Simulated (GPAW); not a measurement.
AlP: dielectric tensor with PBE

**The experiment to reproduce.**

A printed reference work, textbook reports, for a bulk crystal of AlP: high-frequency dielectric constant 7.56.

AlP:

```
P Al
1.0
     3.85444    0.00000    0.00000
     1.92722    3.33804    0.00000
     1.92722    1.11268    3.14714
P Al
1 1
Direct
  0.75000 0.75000 0.75000
  0.00000 0.00000 0.00000
```

```
Program             : GPAW 26.7.0
Task                : dielectric tensor
Functional          : PBE
Potentials or basis : GPAW PAW data sets (gpaw-data 1.2.1)
Cutoff              : 450 eV
Basis               : pw
k mesh              : 7 × 7 × 7
Occupations         : fermi-dirac, width 0.001 eV
Spin                : no spin polarisation
Response ecut       : 80 eV
Maxiter             : 150
Response k mesh     : 21 × 21 × 21
Response bands      : 20
Kernels             : ["RPA", "LR0.1", "ALDA_X"]
Coarser k mesh      : 15 × 15 × 15
```

| Item | Value |
| --- | --- |
| Band gap on the k mesh | 1.70 eV, indirect (least direct gap 3.34 eV) |
| Electronic dielectric tensor (diagonal) | 7.45 |

Electronic dielectric tensor:
```
7.45 0.00 0.00
0.00 7.45 0.00
0.00 0.00 7.45
```

Wall time 3.8 min on 1 thread of Intel(R) Xeon(R) Platinum 8259CL CPU @ 2.50GHz (Skylake/Cascade Lake), with other jobs on the host, peak memory 0.76 GiB.

The gap isn't set beside the measured one, since this odd mesh misses points on the zone boundary. Measured high-frequency dielectric constant of AlP: 7.56 (a printed reference work, textbook). This calculation gives 7.45 (-1.5 %).

Caveat: the long-wavelength limit can be off by a per cent or two; an odd mesh through Γ misses points on the zone boundary, where band edges often lie.
